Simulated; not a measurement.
Input and command of a calculation (plane waves; scalar-relativistic PAW potentials unless the input names others):

```yaml
crystal:
  lattice:
    - [2.282454663, 2.282454663, 0.0]
    - [-2.2220463721, 2.2220463721, 0.0]
    - [0.0, 0.0, 4.4660175226]
  atoms:
    - { symbol: Ta, position: [0.0, 0.0, 0.0] }
    - { symbol: Ta, position: [0.5, 0.5, 0.5] }
    - { symbol: C, position: [0.5, 0.5, 0.0] }
    - { symbol: C, position: [0.0, 0.0, 0.5] }
basis:
  ecutwfc: 420
kpoints:
  mp_grid: { grid: [16, 16, 12] }
hamiltonian:
  xc: pbe
scf:
  occupations: { method: gaussian, width: 5.0 }
  max_iter: 50
output:
  forces: true
  eigenvalues: true
  stress: true
```

```bash
dft run input.yaml --threads 1 --pin off --max-ram 2560MiB --backend cpu --events-out ev --progress --plain --runs-dir out
```

Abridged log:
```
band count auto-derived: 37 (N_el = 34.0; filled up to band 17; 21 by the electrons, moments and atoms)
Pseudopotentials: kind: paw
Pseudopotential: Ta, paw, valence charge 13, recommended cutoff 420 eV (normal)
Pseudopotential: C, paw, valence charge 4, recommended cutoff 420 eV (normal)
Functional definition: PBE
Crystal: 4 atoms, lattice volume = 45.301 Å³
Basis set: ecut = 420 eV, 883 PW (Γ), exchange–correlation on 48×48×60 points (8 copies of the dense FFT grid, shifted against one another)
Bands: 37, of which v1, the nominal top of the filled ones, is band 17 counted from 1 (16 counted from 0)
Symmetry: 16 space group operations
Space group: Immm (ITA 71), of the structure as read, at distance tolerance 3.6e-5 Å
k-points: 567 of 3072
Initial density: superposition of atomic densities (neutral atoms: chi_scale 0, normalization atom), corrected by the library's trained network
Initial wavefunctions: pseudopotential atomic-orbital guess
Functional: x = pbe(κ = 0.804, μ = 0.21951497), c = pbe(β = 0.06672455)
SCF iter   1: F=—  HF=-20378.981175 eV  |F-HF|=—  |Δ(HF+E_count)|=         —  Δρ=3.76e-2  dr2=8.98e-1  ethr=1.77e-3  ⟨swp⟩=6.3  Hψ=90490  notcnv=0
SCF iter   2: F=—  HF=-20378.816160 eV  |F-HF|=—  |Δ(HF+E_count)|=   1.65e-1  Δρ=2.30e-2  dr2=3.34e-1  ethr=1.77e-3  ⟨swp⟩=1.0  Hψ=25515  notcnv=0
SCF iter   3: F=—  HF=-20378.721461 eV  |F-HF|=—  |Δ(HF+E_count)|=   9.47e-2  Δρ=2.43e-3  dr2=2.24e-3  ethr=9.82e-4  ⟨swp⟩=1.3  Hψ=22324  notcnv=0
SCF iter   4: F=—  HF=-20378.720643 eV  |F-HF|=—  |Δ(HF+E_count)|=   8.18e-4  Δρ=2.97e-4  dr2=3.25e-5  ethr=6.60e-6  ⟨swp⟩=2.4  Hψ=30677  notcnv=0
SCF iter   5: F=—  HF=-20378.720702 eV  |F-HF|=—  |Δ(HF+E_count)|=   5.95e-5  Δρ=7.98e-5  dr2=2.42e-6  ethr=9.55e-8  ⟨swp⟩=2.1  Hψ=28986  notcnv=0
SCF iter   6: F=-20378.720702 eV  HF=-20378.720702 eV  |F-HF|=6.57e-9  |Δ(HF+E_count)|=   1.61e-7  Δρ=1.13e-5  dr2=3.56e-8  ethr=2.94e-10  ⟨swp⟩=5.4  Hψ=88970  notcnv=0
SCF 1 converged in 6 iterations: F = -20378.720702 eV  dr2 = 3.56e-8
SCF converged after 6 iterations
Free energy (F): -20378.720702 eV
Harris-Foulkes:  -20378.720702 eV  (|F-HF|=6.57e-9)
Internal energy: -20356.498424 eV  (E = F + TS)
E sigma→0 (E₀):  -20367.609563 eV
Entropy (-TS):   -22.222278 eV (-5555.570 meV/atom)
Fermi energy:    19.012217 eV
--- Forces (eV/Å), atoms counted from 1 ---
  atom   1  Ta     0.00000000     0.00000000     0.00000000
  atom   2  Ta     0.00000000     0.00000000     0.00000000
  atom   3  C      0.00000000     0.00000000     0.00000000
  atom   4  C      0.00000000     0.00000000     0.00000000
--- Stress (GPa, compression-positive) ---
       40.714192      -1.424240       0.000000
       -1.424240      40.714192       0.000000
        0.000000       0.000000      44.720239
  P = ⅓ Tr σ = 42.0495 GPa (420.495 kbar)
```

**Question.** What should be changed?

**Answer.** The fault is a smearing of electronvolts (scf.occupations: {"method": "gaussian", "width": 0.1} → {"method": "gaussian", "width": 5.0}, the first being the value of the sound run). Setting it back cures it. The run converged all the same, with an energy at zero smearing 283 meV/atom above the reference's, pressure 42.05 GPa, largest force 0.000 eV/Å, no gap on the mesh, so convergence alone doesn't show that an input is right. A reference run on usual settings, whose relaxation ended at this geometry, converged, and the end of its own relaxation has pressure -3.26 GPa, largest force 0.000 eV/Å, no gap on the mesh (its cell was held, or driven to that pressure on purpose).

The run took 11 s on 1 thread of AMD EPYC 9R45 96-Core Processor (Zen 5), with other jobs on the host, peak memory 0.91 GiB.